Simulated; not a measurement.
Random displacements in SiO$_{2}$

Theory: DFT PBEsol, scalar-relativistic, plane waves, PAW. Cutoff 420 eV, Γ-centred 8×8×8 k-points, Gaussian smearing of 0.05 eV. No spin polarisation. Energies are free energies at this smearing, counted from the undisturbed cell; pressure is positive in compression.

Zero of the scan (as given, not relaxed at this level; this form isn't the usual structure):

```
CELL_PARAMETERS angstrom
-2.37405 2.37405 3.74400
2.37405 -2.37405 3.74400
2.37405 2.37405 -3.74400
ATOMIC_POSITIONS crystal
Si 0.00000 0.00000 0.00000
Si 0.75000 0.25000 0.50000
O 0.99838 0.62500 0.87338
O 0.37500 0.24838 0.37338
O 0.75162 0.12500 0.12662
O 0.87500 0.00162 0.62662
```

The atoms are displaced (Å, in the unstrained cell):

```tsv
atom	ux	uy	uz
Si1	0.109	0.116	-0.061
Si2	-0.050	-0.044	0.225
O3	-0.052	-0.275	-0.100
O4	0.026	-0.093	0.125
O5	0.006	0.211	0.074
O6	-0.039	0.084	-0.262
```

The cell is not strained.

Q: What are the energy change, the stress and the forces?

A: ΔE = 891.9 meV/atom; stress (xx, yy, zz, yz, xz, xy; compression positive) (63.59, 6.58, 21.69, 11.47, -13.57, 13.33) GPa; gap on the mesh 4.36 eV.
```csv
atom,Fx (eV/Å),Fy,Fz
Si1,-9.93,0.61,6.14
Si2,-1.04,-0.09,-17.19
O3,12.53,6.10,6.53
O4,-1.12,2.60,0.95
O5,-0.95,-5.27,-0.48
O6,0.53,-3.96,4.05
```

Cost: 1 run of about 0.37 core-minutes, on Intel Xeon 6975P-C (Granite Rapids) (shared hosts).